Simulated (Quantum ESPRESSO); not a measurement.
**NaNiO2: equation of state with LDA**

NaNiO2:

```xyz
4
Lattice="2.6650 -1.4300 0.0000 2.6650 1.4300 0.0000 -1.9577 0.0000 5.2360" Properties=species:S:1:pos:R:3 pbc="T T T"
Ni    0.0000    0.0000    0.0000
Na    1.6862    0.0000    2.6180
O     3.4469    0.0000    1.0734
O    -0.0746    0.0000    4.1626
```

- Program: Quantum ESPRESSO 7.5
- Task: equation of state
- Functional: LDA
- Potentials or basis: GBRV 1.5 LDA
- Cutoff: 612 eV
- Density cutoff: 4898 eV
- k mesh: 9 × 9 × 4
- Occupations: fermi-dirac, width 0.05 eV
- Spin: collinear spin, ferromagnetic start
- Starting moments: [1.0, 0.0, 0.0, 0.0] μB

```
Equilibrium volume                        : 9.22 Å³/atom (rough: see the caveat)
Bulk modulus at fixed shape and positions : 185 GPa (rough)
```

Energy against volume, from the lowest point:
```tsv
volume (Å³/atom)	energy (meV/atom)
9.378	0.00
9.578	5.92
9.778	15.86
9.977	29.34
10.177	45.94
10.376	65.32
10.576	87.14
```

All runs of the series together: 8.3 min on 2 threads of Arm Neoverse V2 (shared host).

Caveat: the minimum lies near or beyond the end of the volumes run; the cell was scaled at fixed shape and fractional positions, which overstates the stiffness of a crystal with free parameters, most of all of layers and chains.
